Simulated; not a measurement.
Structures of MgAl2C2: which is lowest?

Plane-wave DFT with scalar-relativistic PAW potentials, cutoff 420 eV, Γ-centred meshes chosen by cell and gap, Gaussian smearing with energies taken to zero width. Every cell was relaxed (cell and atoms) in a run of its own, within the symmetry of its start. Functional: PBE.

Relaxed structures (starts from databases or built by putting these elements on another compound's sites):
A. I4/mmm, 5 atoms in the computed cell, a = 3.532 Å, c = 10.385 Å; sites (symmetry × multiplicity) Mg 4/mmm × 2, Al -4m2 × 4, C 4mm × 4; start: built
B. Immm, 5 atoms in the computed cell, a = 2.960 Å, b = 4.746 Å, c = 9.118 Å; sites (symmetry × multiplicity) Mg mmm × 2, Al mm2 × 4, C m2m × 4; start: built
C. P-3m1, 5 atoms in the computed cell, a = 3.392 Å, c = 5.825 Å; sites (symmetry × multiplicity) Mg -3m. × 1, Al 3m. × 2, C 3m. × 2; start: database
D. Fddd, 10 atoms in the computed cell, a = 7.049 Å, b = 7.798 Å, c = 8.789 Å; sites (symmetry × multiplicity) Mg 222 × 8, Al ..2 × 16, C .2. × 16; start: built

Question: Rank them by energy. Could pressure change the order?

Answer:
| structure | group | E − E(lowest) (meV/atom) | V (Å³/atom) | gap on mesh (eV) |
| --- | --- | --- | --- | --- |
| C | P-3m1 | 0.0 | 11.60 | 1.75 |
| D | Fddd | 71 | 12.08 | 0.55 |
| A | I4/mmm | 497 | 12.96 | 0.00 |
| B | Immm | 591 | 12.81 | 0.00 |

C is lowest, 71 meV/atom under D. The lowest is also the densest of these, so pressure wouldn't bring one of the others in at first order. Other structures may lie lower than all of these, and vibrations aren't counted.

Time and hardware: 4 timed runs behind this (PBE cell relaxation; inputs of 5 to 10 atoms) took 17 to 94 s of wall time each, on one thread of Arm Neoverse V1 or Arm Neoverse V2. Launch command: `dft run input.yaml --threads 1 --pin off --max-ram 2560MiB --backend cpu --events-out ev --progress --plain --runs-dir out`. The hosts were shared, and the program was a development build.
